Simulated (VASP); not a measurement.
# Relaxation of the atoms: forces asked for far below what the electronic threshold gives

Each of these inputs has this fault, where another one for the same material works.

| Material | What happens |
|---|---|
| PbTe, P1 (no. 1) | not done after 40 ionic steps |
| Cr, P1 (no. 1) | not done after 40 ionic steps |
| MgO, P1 (no. 1) | not done after 40 ionic steps |
| BN, P1 (no. 1) | not done after 40 ionic steps |
| BBrCl₂, molecule in box | not done after 40 ionic steps |
| ZnSe, P1 (no. 1) | not done after 40 ionic steps |
| CuI, P1 (no. 1) | not done after 40 ionic steps |
| AlN, P1 (no. 1) | not done after 40 ionic steps |

The input for PbTe that works:

INCAR:
```
SYSTEM = TePb
PREC     = Normal         ! precision mode
ENCUT    = 300            ! plane-wave cutoff, eV
EDIFF    = 1E-6           ! SCF threshold, eV
ISMEAR   = 0              ! smearing method
SIGMA    = 0.05           ! smearing width, eV
LREAL    = .FALSE.        ! projectors in reciprocal space
LASPH    = .TRUE.         ! aspherical terms in the spheres
NELM     = 100            ! most SCF steps
ALGO     = Normal         ! electronic algorithm
LWAVE    = .FALSE.        ! write WAVECAR
LCHARG   = .FALSE.        ! write CHGCAR
IBRION   = 2              ! ionic algorithm
NSW      = 150            ! ionic steps
ISIF     = 2              ! what is computed and relaxed
EDIFFG   = -0.02          ! ionic threshold
POTIM    = 0.5            ! step
KPAR     = 8             
```

KPOINTS:
```
k-points
0
Gamma
  3 3 3
```

POSCAR:
```
TePb
1.0
    6.4620000000      0.0000000000      0.0000000000
    0.0000000000      6.4620000000      0.0000000000
    0.0000000000      0.0000000000      6.4620000000
Pb Te
4 4
Direct
    0.0069160000      0.0044530000      0.0009580000
    0.4892390000      0.5053510000      0.0022010000
    0.4974540000      0.0018750000      0.5013240000
    0.0063640000      0.4959490000      0.5032770000
    0.4953150000      0.4938980000      0.4922470000
    0.0096310000     -0.0039300000      0.4942800000
   -0.0051730000      0.4928870000     -0.0024970000
    0.5002560000      0.0095180000      0.0082090000
```

Commands:
```
cat potpaw_PBE.64/Pb_d/POTCAR potpaw_PBE.64/Te/POTCAR > POTCAR
mpirun -np 8 vasp_std > vasp.out
```

Changes against the working input:
```
- EDIFF = 1e-06
- EDIFFG = -0.02
+ EDIFF = 0.01
+ EDIFFG = -0.001
```

The faulty run was also given a lower NSW, to keep it short.

Time and hardware: 24 timed runs behind this (inputs of 4 to 8 atoms; 8 unconverged or failed) lasted 27 s to 3 h of wall time each (median 1.9 min), on 4 to 8 MPI ranks of various Intel Xeon processors. The hosts were shared, so the times are rough.
